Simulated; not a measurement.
EuZn2As2:

```
CELL_PARAMETERS angstrom
4.20701 0.00000 0.00000
-2.10350 3.64337 0.00000
0.00000 0.00000 7.08760
ATOMIC_POSITIONS crystal
Eu 0.00000 0.00000 0.00000
As 0.33333 0.66667 0.26695
As 0.66667 0.33333 0.73305
Zn 0.33333 0.66667 0.63249
Zn 0.66667 0.33333 0.36751
```

The cell is a database's computed one.

```yaml
Program: an electronic-structure code
Task: relaxation of cell and atoms
Functional: LDA
Potentials_or_basis: built-in PAW
Cutoff: "420 eV (not typed: the program's choice for these potentials)"
k_mesh: 7 × 7 × 4
Occupations: fermi-dirac, width 0.05 eV
Spin: collinear spin, ferromagnetic start
Starting_moments: "[7.0, 0.0, 0.0, 0.0, 0.0] μB"
```

At the start: volume 21.73 Å³/atom.

Task: Where does the relaxation end?

Result: It ends after 6 steps and the volume is 20.04 Å³/atom (-7.8 %); space group P-3m1 (No. 164, to 0.05 Å); moment 6.95 μB per cell.

The path:
```tsv
step	energy change (eV)	largest force (eV/Å)	volume (Å³)
1	0.0000	0.0503	108.64
2	-0.1333	0.3179	99.11
3	-0.1468	0.0666	100.29
4	-0.1479	0.0268	100.22
5	-0.1481	0.0011	100.18
6	-0.1451	0.0004	100.18
```

Final structure:
```
Eu As Zn
1.0
     4.12923    0.00000    0.00000
    -2.06461    3.57602    0.00000
     0.00000    0.00000    6.78412
Eu As Zn
1 2 2
Direct
  0.00000 0.00000 0.00000
  0.33333 0.66667 0.26236
  0.66667 0.33333 0.73764
  0.33333 0.66667 0.63721
  0.66667 0.33333 0.36279
```

Caveat: the plane-wave basis is chosen anew once the cell has moved, so the energies of steps on either side of that aren't comparable; a cell with one magnetic atom can't hold antiferromagnetic order, which such compounds often take; without U or exact exchange the f levels are misplaced, which can close gaps and shift moments and volumes; the PAW data sets come from PBE, with cores solved anew for the run's functional, which leaves a small shift of forces and pressure.

Timing: the LDA cell relaxation behind this (5 atoms in its input) took 61 s on 2 threads of Intel Xeon Platinum 8488C (Sapphire Rapids), with a peak memory of 0.63 GiB. The command was `dft run input.yaml --threads 2 --pin off --max-ram 5632MiB --backend cpu --events-out ev --progress --plain --runs-dir out`. The host was shared, and the program was a development build.
